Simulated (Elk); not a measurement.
## GeSe: equation of state with PBE

The system is GeSe.

```
Se Ge
1.0
     0.00000    2.80845    2.80845
     2.80845    0.00000    2.80845
     2.80845    2.80845    0.00000
Se Ge
1 1
Direct
  0.50000 0.50000 0.50000
  0.00000 0.00000 0.00000
```

Measurements of this composition are mostly on another form, of space group No. 62.

```json
{
  "Program": "Elk 11.2.3 (patched build)",
  "Task": "equation of state",
  "Functional": "PBE",
  "Potentials or basis": "APW+lo converged",
  "rgkmax": "10",
  "k mesh": "8 × 8 × 8",
  "Occupations": "fermi-dirac, width 0.05 eV",
  "Spin": "no spin polarisation",
  "Muffin-tin radii": "Ge 2.4, Se 2.4 bohr",
  "gmaxvr": "20",
  "lmaxapw": "10",
  "lmaxo": "8",
  "nrmtscf": "1.5",
  "nxlo": "2",
  "lorbcnd": "yes",
  "nempty": "8",
  "epspot": "1e-06",
  "epsengy": "1e-05",
  "maxscl": "120",
  "tforce": "yes"
}
```

```
Equilibrium volume                      : 22.70 Å³/atom
Bulk modulus                            : 57 GPa
Pressure derivative of the bulk modulus : 4.5
```

Energy against volume, from the lowest point:
| volume (Å³/atom) | energy (meV/atom) |
| --- | --- |
| 20.822 | 32.49 |
| 21.265 | 18.24 |
| 21.708 | 8.36 |
| 22.151 | 2.44 |
| 22.594 | 0.00 |
| 23.037 | 0.75 |
| 23.481 | 4.37 |

All runs of the series together: 2.8 min on 4 threads of Arm Neoverse V2 (shared host).
